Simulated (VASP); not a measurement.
# AlP (F-43m) in VASP: notebook

AlP is run at these levels: LDA, PBE; tasks: single point.

All numbers are computed with VASP 6.6.1; they aren't measurements. Logs are shortened: lines on timing, memory, paths and dates and some standing lists are left out, and cuts for length are marked.

**What was measured.**

A printed reference work, data compilation reports, for a bulk crystal of AlP at 4.2 K: band gap 2.505 eV (indirect).

The runs below are set against these values where they give the same quantity.

## 1. The cell of the first run

Symmetry: F-43m, No. 216, cubic system. The conventional cell has a = 5.558 Å, b = 5.558 Å, c = 5.558 Å, α = 90.00°, β = 90.00°, γ = 90.00°. P (site symmetry -43m) has 4 Al at 2.41 Å within 3.2 Å. Al (site symmetry -43m) has 4 P at 2.41 Å within 3.2 Å.

## 2. Single point, LDA

File INCAR:

```
SYSTEM = AlP
PREC = Accurate
ENCUT = 500
EDIFF = 1E-6
ISMEAR = -1
SIGMA = 0.05
LREAL = .False.
LASPH = .True.
NELM = 120
ALGO = Normal
ISIF = 2
LWAVE = .False.
LCHARG = .False.
GGA = CA
NBANDS = 11
GGA_COMPAT = .False.
```

File KPOINTS:

```
regular mesh
0
Gamma
  8 8 8
  0 0 0
```

File POSCAR:

```
AlP
1.0
    0.0000000000      2.7789547475      2.7789547475
    2.7789547475      0.0000000000      2.7789547475
    2.7789547475      2.7789547475      0.0000000000
P Al
1 1
Direct
    0.7500000000      0.7500000000      0.7500000000
    0.0000000000      0.0000000000      0.0000000000
```

Potentials or basis: VASP PAW LDA potentials, release 64 (P, Al).

Started as:

```console
cat potpaw_LDA.64/P/POTCAR potpaw_LDA.64/Al/POTCAR > POTCAR
mpirun -np 1 vasp_std > vasp.out
```

OUTCAR:

```text
SYSTEM = AlP
   PREC = Accurate
   ENCUT = 500
   EDIFF = 1E-6
   ISMEAR = -1
   LREAL = .False.
   LASPH = .True.
   NELM = 120
   ISIF = 2
   GGA = CA

 ion  position               nearest neighbor table
   1  0.750  0.750  0.750-   2 2.41   2 2.41   2 2.41   2 2.41
   2  0.000  0.000  0.000-   1 2.41   1 2.41   1 2.41   1 2.41

  LATTYP: Found a face centered cubic cell.
 ALAT       =     5.5579094950

  Lattice vectors:

 A1 = (   0.0000000000,   2.7789547475,   2.7789547475)
 A2 = (   2.7789547475,   0.0000000000,   2.7789547475)
 A3 = (   2.7789547475,   2.7789547475,   0.0000000000)

Analysis of symmetry for initial positions (statically):
=====================================================================
 Subroutine PRICEL returns:
 Original cell was already a primitive cell.

 Routine SETGRP: Setting up the symmetry group for a
 face centered cubic supercell.

 Subroutine GETGRP returns: Found 24 space group operations
 (whereof 24 operations were pure point group operations)
 out of a pool of 48 trial point group operations.

The static configuration has the point symmetry T_d .

Analysis of symmetry for dynamics (positions and initial velocities):
=====================================================================
 Subroutine PRICEL returns:
 Original cell was already a primitive cell.

 Routine SETGRP: Setting up the symmetry group for a
 face centered cubic supercell.

 Subroutine GETGRP returns: Found 24 space group operations
 (whereof 24 operations were pure point group operations)
 out of a pool of 48 trial point group operations.

The dynamic configuration has the point symmetry T_d .

 Subroutine INISYM returns: Found 24 space group operations
 (whereof 24 operations are pure point group operations),
 and found     1 'primitive' translations

----------------------------------------------------------------------------------------

                                     Primitive cell

  volume of cell :      42.9215

  direct lattice vectors                    reciprocal lattice vectors
     0.000000000  2.778954747  2.778954747    -0.179923765  0.179923765  0.179923765
     2.778954747  0.000000000  2.778954747     0.179923765 -0.179923765  0.179923765
     2.778954747  2.778954747  0.000000000     0.179923765  0.179923765 -0.179923765

  length of vectors
     3.930035493  3.930035493  3.930035493     0.311637102  0.311637102  0.311637102

  position of ions in fractional coordinates (direct lattice)
     0.750000000  0.750000000  0.750000000
     0.000000000  0.000000000  0.000000000

  ion indices of the primitive-cell ions
   primitive index   ion index
                 1           1
                 2           2

----------------------------------------------------------------------------------------

 KPOINTS: regular mesh

Automatic generation of k-mesh.
 Grid dimensions read from file:
 generate k-points for:    8    8    8

 Generating k-lattice:

  Cartesian coordinates                     Fractional coordinates (reciprocal lattice)
    -0.022490471  0.022490471  0.022490471     0.125000000  0.000000000  0.000000000
     0.022490471 -0.022490471  0.022490471     0.000000000  0.125000000  0.000000000
     0.022490471  0.022490471 -0.022490471     0.000000000  0.000000000  0.125000000

  Length of vectors
     0.038954638  0.038954638  0.038954638

  Shift w.r.t. Gamma in fractional coordinates (k-lattice)
     0.000000000  0.000000000  0.000000000

 Subroutine IBZKPT returns following result:
 ===========================================

 Found     29 irreducible k-points:

 Following reciprocal coordinates:
            Coordinates               Weight
  0.000000  0.000000  0.000000      1.000000
  0.125000  0.000000  0.000000      8.000000
  0.250000  0.000000  0.000000      8.000000
  0.375000  0.000000  0.000000      8.000000
  0.500000  0.000000  0.000000      4.000000
  0.125000  0.125000  0.000000      6.000000
[... 16 lines left out ...]
  0.500000  0.250000  0.125000     48.000000
 -0.375000  0.250000  0.125000     24.000000
 [... further k-points ...]
   k-points           NKPTS =     29   k-points in BZ     NKDIM =     29   number of bands    NBANDS=     11
   number of dos      NEDOS =    301   number of ions     NIONS =      2
   total plane-waves  NPLWV =  27000
   dimension x,y,z NGX =    30 NGY =   30 NGZ =   30
   dimension x,y,z NGXF=    60 NGYF=   60 NGZF=   60
   ions per type =               1   1
   NGX,Y,Z   is equivalent  to a cutoff of  12.69, 12.69, 12.69 a.u.
   NGXF,Y,Z  is equivalent  to a cutoff of  25.38, 25.38, 25.38 a.u.
 SYSTEM =  AlP
   PREC   = accura    normal or accurate (medium, high low for compatibility)
   ISTART =      0    job   : 0-new  1-cont  2-samecut
   ICHARG =      2    charge: 1-file 2-atom 10-const
   ISPIN  =      1    spin polarized calculation?
   LNONCOLLINEAR =      F non collinear calculations
   LSORBIT =      F    spin-orbit coupling
   LASPH  =      T    aspherical Exc in radial PAW
   ENCUT  =  500.0 eV  36.75 Ry    6.06 a.u.   7.17  7.17  7.17*2*pi/ulx,y,z
   NELM   =    120;   NELMIN=  2; NELMDL= -5     # of ELM steps
   EDIFF  = 0.1E-05   stopping-criterion for ELM
   LREAL  =      F    real-space projection
   EDIFFG = 0.1E-04   stopping-criterion for IOM
   NSW    =      0    number of steps for IOM
   IBRION =     -1    ionic relax: 0-MD 1-quasi-New 2-CG
   NFREE  =      0    steps in history (QN), initial steepest desc. (CG)
   ISIF   =      2    stress and relaxation
   ISYM   =      2    0-nonsym 1-usesym 2-fastsym
   POTIM  = 0.5000    time-step for ionic-motion
   TEBEG  =    0.0;   TEEND  =   0.0 temperature during run
   PSTRESS=    0.0 pullay stress
   NELECT =       8.0000    total number of electrons
   NUPDOWN=      -1.0000    fix difference up-down
   EMIN   =  10.00;   EMAX   =-10.00  energy-range for DOS
   EFERMI =   0.00;   METHOD = LEGACY
   ISMEAR =    -1;   SIGMA  =   0.05  broadening in eV -4-tet -1-fermi 0-gaus
   EFERMI_NEDOS =   21; number of points for ismear=-14 and -15
   IALGO  =     38    algorithm
   IMIX   =      4    mixing-type and parameters
     AMIX     =   0.40;   BMIX     =  1.00
     AMIX_MAG =   1.60;   BMIX_MAG =  1.00
  volume/ion in A,a.u.               =      21.46       144.82
  Fermi-wavevector in a.u.,A,eV,Ry     =   0.935147  1.767172 11.898301  0.874500
  Thomas-Fermi vector in A             =   2.062025
   LORBIT       =      0    0 simple, 1 ext, 2 COOP (PROOUT), +10 PAW based schemes
   GGA     = CA    functional components
   LHFCALC =     F    Hartree Fock is set to
   AEXX    =    0.0000 exact exchange contribution
   IVDW    =     0    specifies the selected vdW correction
   LEPSILON=     F    determine dielectric tensor
   LRPA    =     F    only Hartree local field effects (RPA)
 non-spin polarized calculation
  energy-cutoff  :      500.00
  volume of cell :       42.92
 maximum number of plane-waves:      1106
 NGX is ok and might be reduce to    30
   NGX = 15   NGY = 15   NGZ = 15

 number of electron       8.0000000 magnetization

 Free energy of the ion-electron system (eV)
  ---------------------------------------------------
  ext. energy  EPLUGINS =         0.00000000
  ---------------------------------------------------
  free energy    TOTEN  =       -11.36411887 eV

  energy without entropy =      -11.36411887  energy(sigma->0) =      -11.36411887

 E-fermi :   4.7516     XC(G=0):  -9.2497

 val. band max:        3.9719322025   @ k =   0.0000   0.0000   0.0000
 cond. band min:       5.5095182195   @ k =   0.5000   0.5000   0.0000
 fundamental gap:      1.5375860170
 Fermi energy:         4.7516076520

 k-point     1 :       0.0000    0.0000    0.0000
  band No.  band energies     occupation
      1      -7.2367      2.00000
      2       3.9719      2.00000
      3       3.9719      2.00000
      4       3.9719      2.00000
      5       6.6423      0.00000
      6       8.3696      0.00000
      7       8.3696      0.00000
      8       8.3696      0.00000
      9      12.7222      0.00000
     10      12.7222      0.00000
     11      13.5825      0.00000

 k-point     2 :       0.1250    0.0000    0.0000
  band No.  band energies     occupation
      1      -7.0737      2.00000
      2       2.7361      2.00000
      3       3.8293      2.00000
      4       3.8293      2.00000
      5       7.2035      0.00000
      6       8.6397      0.00000
      7       8.6397      0.00000
      8       8.7465      0.00000
      9      12.2280      0.00000
     10      12.2280      0.00000
     11      14.2657      0.00000

 k-point     3 :       0.2500    0.0000    0.0000
  band No.  band energies     occupation
      1      -6.6166      2.00000
      2       0.8515      2.00000
      3       3.5453      2.00000
      4       3.5453      2.00000
      5       6.9336      0.00000
      6       8.9535      0.00000
      7       8.9535      0.00000
      8      10.4178      0.00000
      9      12.1723      0.00000
     10      12.1723      0.00000
     11      13.8926      0.00000

 k-point     4 :       0.3750    0.0000    0.0000
  band No.  band energies     occupation
      1      -6.0080      2.00000
      2      -0.7109      2.00000
      3       3.3176      2.00000
      4       3.3176      2.00000
      5       6.5708      0.00000
      6       8.8096      0.00000
      7       8.8096      0.00000
      8      11.7204      0.00000
      9      13.4765      0.00000
     10      13.4765      0.00000
     11      14.0187      0.00000
[... 239 lines left out ...]
 k-point    22 :       0.3750    0.2500    0.1250
  band No.  band energies     occupation
      1      -6.2307      2.00000
      2       0.5119      2.00000
      3       2.1537      2.00000
      4       3.0907      2.00000
      5       7.6582      0.00000
      6       8.4608      0.00000
      7       9.2514      0.00000
      8      10.5038      0.00000
      9      12.0213      0.00000
     10      14.4106      0.00000
     11      16.3108      0.00000

 k-point    23 :       0.5000    0.2500    0.1250
  band No.  band energies     occupation
      1      -5.6756      2.00000
      2      -0.5347      2.00000
      3       1.5987      2.00000
      4       2.7283      2.00000
      5       7.7430      0.00000
      6       8.5405      0.00000
      7       9.7482      0.00000
      8      10.8166      0.00000
      9      13.1004      0.00000
     10      14.8470      0.00000
     11      16.3883      0.00000

 k-point    24 :      -0.3750    0.2500    0.1250
  band No.  band energies     occupation
      1      -5.3761      2.00000
      2      -1.0538      2.00000
      3       1.4609      2.00000
      4       2.5522      2.00000
      5       7.7345      0.00000
      6       8.3015      0.00000
      7      10.5846      0.00000
      8      11.3829      0.00000
      9      12.5935      0.00000
     10      15.0659      0.00000
     11      16.2380      0.00000

 [... further k-points ...]

------------------------ aborting loop because EDIFF is reached ----------------------------------------

  FORCE on cell =-STRESS in cart. coord.  units (eV):
  Direction    XX          YY          ZZ          XY          YZ          ZX
  --------------------------------------------------------------------------------------
  -------------------------------------------------------------------------------------
  Total       -1.4104591     -1.4104591     -1.4104591      0.0000000      0.0000000     -0.0000000
  in kB      -52.6497932    -52.6497932    -52.6497932      0.0000000      0.0000000     -0.0000000
  external PRESSURE =     -52.6497932 kB  Pullay stress =       0.0000000 kB

 VOLUME and BASIS-vectors are now :
 -----------------------------------------------------------------------------
  energy-cutoff  :      500.00
  volume of cell :       42.92
      direct lattice vectors                 reciprocal lattice vectors
     0.000000000  2.778954747  2.778954747    -0.179923765  0.179923765  0.179923765
     2.778954747  0.000000000  2.778954747     0.179923765 -0.179923765  0.179923765
     2.778954747  2.778954747  0.000000000     0.179923765  0.179923765 -0.179923765

 POSITION                                       TOTAL-FORCE (eV/Angst)
 -----------------------------------------------------------------------------------
      4.16843      4.16843      4.16843         0.000000      0.000000      0.000000
      0.00000      0.00000      0.00000        -0.000000     -0.000000     -0.000000
 -----------------------------------------------------------------------------------
    total drift:                               -0.000000     -0.000000     -0.000000

  FREE ENERGIE OF THE ION-ELECTRON SYSTEM (eV)
  ---------------------------------------------------
  free  energy   TOTEN  =       -11.3641188725 eV

  energy  without entropy=      -11.3641188673  energy(sigma->0) =      -11.36411887
```

Run time: 10 s. Hardware: 1 thread of Intel Xeon Platinum 8375C at 2.90GHz (Ice Lake), shared host; peak memory 0.14 GiB.

What came out:

```
Free energy            : -11.3641 eV
Pressure               : -5.3 GPa
Band gap on the k mesh : 1.54 eV, indirect (least direct gap 2.67 eV)
```

## 3. Single point, PBE

This run uses another cell than the first one, of 21.06 Å³/atom, 0.981 times its volume.

File INCAR:

```
SYSTEM = AlP
ALGO = Normal
EDIFF = 1E-6
ENCUT = 500
GGA = PE
GGA_COMPAT = .FALSE.
ISIF = 2
ISMEAR = -1
LASPH = .TRUE.
LCHARG = .FALSE.
LREAL = .FALSE.
LWAVE = .FALSE.
NBANDS = 11
NELM = 120
PREC = Accurate
SIGMA = 0.05
```

File KPOINTS:

```
k-points
0
G
  8 8 8
  0 0 0
```

File POSCAR:

```
AlP
1.0
    0.0000000000      2.7613659551      2.7613659551
    2.7613659551      0.0000000000      2.7613659551
    2.7613659551      2.7613659551      0.0000000000
P Al
1 1
Direct
    0.7500000000      0.7500000000      0.7500000000
    0.0000000000      0.0000000000      0.0000000000
```

Potentials or basis: VASP PAW PBE potentials, release 64 (P, Al).

Started as:

```console
cat potpaw_PBE.64/P/POTCAR potpaw_PBE.64/Al/POTCAR > POTCAR
mpirun -np 1 vasp_std > vasp.out
```

It took 8.9 s on 1 thread of Intel Xeon Platinum 8375C at 2.90GHz (Ice Lake), shared host; peak memory 0.15 GiB.

It converged, with:

- Free energy: -10.3759 eV
- Pressure: -0.8 GPa
- Band gap on the k mesh: 1.65 eV, indirect (least direct gap 3.01 eV)

Levels at points of the mesh, in eV from the valence-band top:
```csv
k point,band 2,band 3,band 4,band 5,band 6,band 7
"(0.00, 0.00, 0.00)",0.00,0.00,0.00,3.01,4.51,4.51
"(0.50, 0.00, 0.00)",-5.38,-0.74,-0.74,2.69,4.81,4.81
"(0.50, 0.50, 0.00)",-5.19,-2.03,-2.03,1.65,2.48,10.78
```

## 4. Single point, PBE (volume scaled by 0.98)

File INCAR:

```
SYSTEM = AlP
ALGO     = Normal         ! electronic algorithm
EDIFF    = 1E-6           ! SCF threshold, eV
ENCUT    = 500            ! plane-wave cutoff, eV
GGA      = PE             ! functional
GGA_COMPAT= .FALSE.      
ISIF     = 2              ! what is computed and relaxed
ISMEAR   = -1             ! smearing method
LASPH    = .TRUE.         ! aspherical terms in the spheres
LCHARG   = .FALSE.        ! write CHGCAR
LREAL    = .FALSE.        ! projectors in reciprocal space
LWAVE    = .FALSE.        ! write WAVECAR
NBANDS   = 11             ! bands
NELM     = 120            ! most SCF steps
PREC     = Accurate       ! precision mode
SIGMA    = 0.05           ! smearing width, eV
```

KPOINTS is that of step 3.

File POSCAR:

```
AlP
1.0
    0.0000000000      2.7072075025      2.7072075025
    2.7072075025      0.0000000000      2.7072075025
    2.7072075025      2.7072075025      0.0000000000
P Al
1 1
Direct
    0.7500000000      0.7500000000      0.7500000000
    0.0000000000      0.0000000000      0.0000000000
```

Started as:

```console
cat potpaw_PBE.64/P/POTCAR potpaw_PBE.64/Al/POTCAR > POTCAR
mpirun -np 1 vasp_std > vasp.out
```

It took 17 s on 1 thread of Intel Xeon 8259CL, shared host; peak memory 0.15 GiB.

The run converged. Its results:

| Item | Value |
| --- | --- |
| Free energy | -10.3485 eV |
| Pressure | 4.6 GPa |
| Band gap on the k mesh | 1.53 eV, indirect (least direct gap 3.52 eV) |

Levels at points of the mesh, in eV from the valence-band top:
| k point | band 1 | band 2 | band 3 | band 4 | band 5 | band 6 | band 7 | band 8 |
| --- | --- | --- | --- | --- | --- | --- | --- | --- |
| (0.00, 0.00, 0.00) | -11.65 | 0.00 | 0.00 | 0.00 | 3.52 | 4.60 | 4.60 | 4.60 |
| (0.50, 0.00, 0.00) | -9.91 | -5.64 | -0.78 | -0.78 | 2.91 | 4.83 | 4.83 | 8.34 |
| (0.50, 0.50, 0.00) | -9.22 | -5.39 | -2.15 | -2.15 | 1.53 | 2.46 | 11.29 | 11.29 |

Caveat: the cell differs from its parent crystal (volume scaled by 0.98).

## 5. Summary

```csv
level,potentials or basis,cell,gap on the mesh (eV),pressure (GPa)
LDA,"VASP PAW LDA potentials, release 64 (P, Al)","a = 3.930 Å, angles 60.0°, 2 atoms",1.54,-5.3
PBE,"VASP PAW PBE potentials, release 64 (P, Al)","a = 3.905 Å, angles 60.0°, 2 atoms",1.65,-0.8
PBE,"VASP PAW PBE potentials, release 64 (P, Al)","a = 3.829 Å, angles 60.0°, 2 atoms",1.53,4.6
```

Alike in all rows: task single point; no spin polarisation; k mesh 8 × 8 × 8; cutoff (eV) 500; smearing fermi-dirac 0.05 eV.

Total energies depend on the potentials used, so only differences within one code and one set of settings carry meaning.

## 6. Comparison with measurements

Step 3. Measured gap of AlP: 2.505 eV (indirect; 4.2 K; a printed reference work, data compilation). This calculation gives 1.65 eV (-0.86 eV). The value is that of PBE on a finite k mesh, which can miss the band edges, without temperature or zero-point motion. Semilocal functionals fall short of measured gaps as a rule.
